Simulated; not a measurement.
An input for the program (TaC):

The input input.yaml:

```yaml
crystal:
  lattice:
    - [0.0, 2.223, 2.223]
    - [2.223, 0.0, 2.223]
    - [2.223, 2.223, 0.0]
  atoms:
    - { symbol: Ta, position: [0.0, 0.0, 0.0] }
    - { symbol: C, position: [0.5, 0.5, 0.5] }
hamiltonian:
  xc: pbesol
  pseudopotentials: { kind: nc, accuracy: standard }
  dispersion: d4
kpoints:
  mp_grid: { grid: [10, 10, 10] }
scf:
  occupations: { method: fixed }
  max_iter: 60
output:
  eigenvalues: true
dielectric:
  method: finite_field
basis:
  ecutwfc: "400 K"
```

Potentials or basis: PseudoDojo standard.

The run is started by

```sh
$ dft run input.yaml --threads 1 --pin off --max-ram 2560MiB --backend cpu --events-out ev --progress --plain --runs-dir out
```

Q: What does the program do with it?

A: The run stopped without a result. It printed:

Output:

```text
Error: inconsistent input (dielectric): a finite field fills whole bands, and 17 electrons leave a band half full; a finite field serves no fill, spin or charge that holds such a count: remove dielectric
```

The run behind this (2 atoms in its input) lasted 0.04 s of wall time on one thread of Arm Neoverse V1, with a peak memory of 0.091 GiB. The host was shared with other jobs. The program was a development build.
